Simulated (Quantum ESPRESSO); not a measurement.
**GaAs: equation of state with LDA**

The system is GaAs.

```
CELL_PARAMETERS angstrom
3.99359 0.00000 0.00000
-1.99680 3.45855 0.00000
0.00000 0.00000 6.58611
ATOMIC_POSITIONS crystal
As 0.66667 0.33333 0.87402
As 0.33333 0.66667 0.37402
Ga 0.66667 0.33333 0.49998
Ga 0.33333 0.66667 0.99998
```

Measurements of this composition are mostly on another form, of space group No. 216.

- Program: Quantum ESPRESSO 7.5
- Task: equation of state
- Functional: LDA
- Potentials or basis: PseudoDojo 0.4.1 SR LDA standard
- Cutoff: 1088 eV
- Density cutoff: 4354 eV
- k mesh: 7 × 7 × 3
- Occupations: fermi-dirac, width 0.05 eV
- Spin: no spin polarisation
- Form of the LDA correlation: PW92
- Mixing beta: 0.5
- Most SCF iterations: 120
- SCF threshold: 8e-10 Ry

The equilibrium volume is 21.95 Å³/atom and the bulk modulus at fixed shape and positions is 74 GPa. The pressure derivative of the bulk modulus is 5.4.

Energy against volume, from the lowest point:
```csv
volume (Å³/atom),energy (meV/atom)
21.377,3.51
21.832,0.00
22.287,1.02
22.742,6.04
23.197,14.54
23.652,26.06
24.106,40.29
```

All runs of the series together: 4.3 min on 1 thread of Intel(R) Xeon(R) 6975P-C (Granite Rapids), with other jobs on the host.

Caveat: the cell was scaled at fixed shape and fractional positions, which overstates the stiffness of a crystal with free parameters, most of all of layers and chains.
